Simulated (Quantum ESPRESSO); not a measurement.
Crystal: HoAs.

```
Ho As
1.0
     0.00000    2.88450    2.88450
     2.88450    0.00000    2.88450
     2.88450    2.88450    0.00000
Ho As
1 1
Cartesian
  2.8845 2.8845 2.8845
  0.0000 0.0000 0.0000
```

Base run:

| Property | Result |
| --- | --- |
| Program | Quantum ESPRESSO 7.5 |
| Functional | PBEsol |
| Potentials or basis | SSSP 1.3 efficiency PBE |
| Cutoff | 748 eV |
| Density cutoff | 5987 eV |
| k mesh | 8 × 8 × 8 |
| Occupations | fermi-dirac, width 0.05 eV |
| Spin | collinear spin, ferromagnetic start |
| Starting moments | [4.0, 0.0] μB |
| Hubbard terms | Ho f U = 4 eV |

Its results: band gap on the k mesh none (metal or under the smearing width); pressure -0.8 GPa; net moment 3.90 μB per cell; site moments Ho +3.89; As -0.02 μB.

The run is repeated on the same cell with these changes: hubbard terms from Ho f U = 4 eV to Ho f U = 2 eV. What comes out?

Band gap on the k mesh none (metal or under the smearing width); pressure -1.2 GPa; net moment 3.87 μB per cell; site moments Ho +3.74; As +0.06 μB.

Caveats: the potentials were made for another functional, which shifts forces and pressure; the magnetic or orbital state may not be the lowest; spin-orbit coupling is left out, which moves the levels of the heavy elements.

Time and hardware: of two timed runs behind this (PBEsol+U single point; inputs of 2 atoms), the shorter needed 2.8 min of wall time and the longer 3.6 min, on one thread of Arm Neoverse V2. Launch command: `OMP_NUM_THREADS=1 pw.x -in pw.in > pw.out`. The hosts were shared, so the times are rough.
